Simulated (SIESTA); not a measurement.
Runs of SIESTA 5.4.2 on CuO (Tenorite). The structure is monoclinic, space group C2/c (No. 15). Conventional cell: a = 4.684 Å, b = 3.423 Å, c = 5.129 Å, α = 90.00°, β = 99.54°, γ = 90.00°. Around Cu (site symmetry -1) lie 4 O at 1.95 to 1.96 Å. O (site symmetry 2) is surrounded by 4 Cu at 1.95 to 1.96 Å. 

| task | level | potentials or basis | gap on the mesh (eV) | pressure (GPa) | largest force (eV/Å) |
| --- | --- | --- | --- | --- | --- |
| band structure | AM05 | PseudoDojo 0.4 standard (PBEsol files), DZP (energy shift 0.003 Ry; two zetas on semicore shells) | none | -1.3 | 0.22 |
| single point | WC | PseudoDojo 0.4 standard (PBEsol files), DZP (energy shift 0.003 Ry; two zetas on semicore shells) | none | -1.1 | 0.20 |
| single point | PW91 | PseudoDojo 0.4 standard (PBE files), DZP (energy shift 0.003 Ry; two zetas on semicore shells) | none | 6.2 | (c) |
| single point | LDA | PseudoDojo 0.4 standard (LDA files), DZP (energy shift 0.003 Ry; two zetas on semicore shells) | none | -8.0 | (b) |
| single point | BLYP | PseudoDojo 0.4 standard (PBE files), DZP (energy shift 0.003 Ry; two zetas on semicore shells) | none | 13.6 | 0.08 |
| single point | AM05 | PseudoDojo 0.4 standard (PBEsol files), DZP (energy shift 0.003 Ry; two zetas on semicore shells) | none | -1.3 | 0.22 |
| single point | PBEsol | PseudoDojo 0.4 standard (PBEsol files), DZP (energy shift 0.003 Ry; two zetas on semicore shells) | none | -1.5 | (a) |
| single point | RPBE | PseudoDojo 0.4 standard (PBE files), DZP (energy shift 0.003 Ry; two zetas on semicore shells) | none | 12.5 | 0.01 |

Alike in all rows: no spin polarisation; cell as given; k mesh 10 × 10 × 5; smearing fermi-dirac 0.05 eV; grid cutoff 800 Ry; energy shift 0.003 Ry.

**Question.** Estimate the missing entries.

**Answer.** (a) 0.21; (b) 0.31; (c) 0.12.

Caveats: short orbitals over semicore shells can move pressures by several GPa; the basis of atomic orbitals isn't converged, which shifts pressures, moduli and gaps; the run has no spin polarisation; semilocal functionals often make such compounds metallic where correlation or magnetic order opens a gap, which also shifts bond lengths; the potentials were made for another functional, which shifts forces and pressure (some runs).

A gap of «none» marks a metal or a gap under the smearing width.

Runs at the PBE level aren't shown here.

Time and hardware: 8 timed runs behind this (inputs of 4 atoms) took 51 to 60 s of wall time each (median 55 s), on one thread of Intel Xeon 6975P-C (Granite Rapids) or Intel Xeon Platinum 8488C (Sapphire Rapids). For example: AM05 band structure, 51 s; LDA single point, 54 s; PW91 single point, 55 s; WC single point, 56 s; RPBE single point, 59 s; BLYP single point, 60 s. Launch command of the longest: `siesta < CuO.fdf > CuO.out 2>&1`. Each time covers all that its run computed. The hosts were shared with other jobs.
